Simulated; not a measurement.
# LaOF: a short molecular-dynamics run

What does LaOF do over 20 steps of 3 fs at constant energy, with velocities drawn for 600 K? The cell is a database structure of 6 atoms, taken as it stands, without a relaxation.

All numbers below are computed with an electronic-structure code (DFT PBE, plane waves, PAW, scalar-relativistic, no spin polarisation).

## 1. The system as given

The cell holds 6 atoms (F2La2O2): a = 4.076 Å, b = 4.076 Å, c = 7.175 Å, α = 106.50°, β = 106.50°, γ = 60.00°.

As a file:

```cif
data_structure
_symmetry_space_group_name_H-M 'P 1'
_symmetry_Int_Tables_number 1
_cell_length_a 4.0758
_cell_length_b 4.0758
_cell_length_c 7.1748
_cell_angle_alpha 106.501
_cell_angle_beta 106.501
_cell_angle_gamma 60.000
_cell_volume 97.51
loop_
_atom_site_label
_atom_site_type_symbol
_atom_site_fract_x
_atom_site_fract_y
_atom_site_fract_z
_atom_site_occupancy
La1 La 0.24216 0.24216 0.72648 1
La2 La 0.75784 0.75784 0.27352 1
F1 F 0.36998 0.36998 0.10994 1
F2 F 0.63002 0.63002 0.89006 1
O1 O 0.12227 0.12227 0.36681 1
O2 O 0.87773 0.87773 0.63319 1
```

## 2. Molecular dynamics

input.yaml

```yaml
crystal:
  lattice:
    - [2.0379004, 3.52974704, 0.0]
    - [-2.0379004, 3.52974704, 0.0]
    - [0.0, -2.35316469, 6.777918]
  atoms:
    - { symbol: La, position: [0.24216, 0.24216, 0.72648] }
    - { symbol: La, position: [0.75784, 0.75784, 0.27352] }
    - { symbol: F, position: [0.36998, 0.36998, 0.10994] }
    - { symbol: F, position: [0.63002, 0.63002, 0.89006] }
    - { symbol: O, position: [0.12227, 0.12227, 0.36681] }
    - { symbol: O, position: [0.87773, 0.87773, 0.63319] }
kpoints:
  mp_grid: { grid: [4, 4, 2] }
magnetization:
  spin_polarized: false
scf:
  occupations: { method: gaussian, width: 0.1 }
hamiltonian:
  pseudopotentials: { kind: paw }
  xc: pbe
basis:
  ecutwfc: 420
md:
  timestep: 3.0
  n_steps: 20
  ensemble: nve
  temperature: 600.0
  initial_velocities: maxwell_boltzmann
  seed: 727686
```

The run is started by

```
$ dft run input.yaml --threads 2 --pin off --max-ram 2560MiB --backend cpu --events-out ev --progress --plain --runs-dir out
```

Q: Predict the outcome of this session. Wanted: temperature, first and last step; temperature, second half; potential energy, second half; largest change of the total energy; mean square displacement, second half.

**Answer**, as computed:

```
                             quantity                          value
                               length               20 steps of 3 fs
     temperature, first and last step                  600 and 116 K
             temperature, second half  mean 150 K, from 116 to 184 K
        potential energy, second half    +49 meV/atom from the start
   largest change of the total energy                  0.21 meV/atom
mean square displacement, second half  F 0.105, O 0.007, La 0.005 Å²
```

**Reading.** The temperature starts at 600 K and averages 150 K in the second half, where it still falls, from 184 to 116 K. The total energy strays from its start by at most 0.21 meV/atom, 0.7 % of the mean kinetic energy, which is good for a step of 3 fs. The farthest move is 0.42 Å, against a mean nearest distance of 2.4 Å at the start: no atom has changed site so far. A run of 60 fs with 6 atoms shows the motion but fixes no equilibrium value. The k-mesh is coarse.

The run behind this (6 atoms in its input) needed 40 s of wall time on 2 threads of Arm Neoverse V1. The host was shared, so the time is rough. The program was a development build.
